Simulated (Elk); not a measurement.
**Ca: computed DOS**

```
CELL_PARAMETERS angstrom
-2.24502 2.24502 2.09750
2.24502 -2.24502 2.09750
2.24502 2.24502 -2.09750
ATOMIC_POSITIONS crystal
Ca 0.00000 0.00000 0.00000
```

The conventional cell has a = 4.490 Å, b = 4.490 Å, c = 4.195 Å, α = 90.00°, β = 90.00°, γ = 90.00°. Ca (atom 1) has 10 Ca at 3.81 to 4.20 Å as nearest neighbours.

The cell is the one relaxed in the Materials Project (mp-166), not relaxed further here; entries there can be hypothetical.

All numbers below come from DFT, PBE, all-electron APW+lo, Dirac cores, scalar-relativistic bands in Elk 11.2.3 with local patches.

Settings: a Γ-centred 9×9×9 k mesh, Fermi–Dirac smearing of 0.0544 eV, R·Kmax = 8 on the mean sphere radius, lmax = 10, no spin polarisation; local orbitals for empty d or f shells were added to the species files; no run of a second program bears this one out, and levels, gaps and moments can depend on Elk's basis and start.

States per eV and cell, averaged over 0.6 eV, from -4.4 to 5.9 eV, with energies (bin centres) from the Fermi level; empty bins are left out. The partial columns, the largest 4 alone, are parts inside the muffin-tin spheres by angular momentum, or the part between the spheres (interstitial), summed over atoms of an element.

```tsv
E (eV)	total	Ca d	interstitial	Ca s	Ca p
-4.2	0.02	0.00	0.01	0.00	0.00
-3.6	0.14	0.00	0.12	0.02	0.00
-3.0	0.26	0.00	0.23	0.03	0.00
-2.4	0.36	0.01	0.31	0.03	0.01
-1.9	0.49	0.02	0.42	0.04	0.02
-1.3	0.71	0.06	0.59	0.04	0.02
-0.7	0.92	0.11	0.73	0.04	0.03
-0.1	1.03	0.20	0.78	0.01	0.04
0.5	1.83	0.47	1.29	0.01	0.07
1.0	1.83	0.73	1.06	0.01	0.03
1.6	2.00	0.97	1.00	0.01	0.02
2.2	1.04	0.54	0.48	0.01	0.01
2.8	2.16	1.31	0.81	0.01	0.02
3.3	4.07	2.82	1.20	0.02	0.02
3.9	2.48	1.79	0.65	0.02	0.02
4.5	1.41	0.97	0.39	0.03	0.02
5.1	1.20	0.58	0.49	0.10	0.03
5.7	1.12	0.50	0.50	0.08	0.04
```

Task: Which of the resolved shells contributes most within 0.3 eV of the Fermi level?

Result: Ca d, with 21 % of all states there; Ca p follows with 4 %.

The Elk run behind this needed 30 s (wall time) on one thread of Arm Neoverse V2. The command was `OMP_NUM_THREADS=1 elk`. The host was shared with other jobs, which can slow a run.
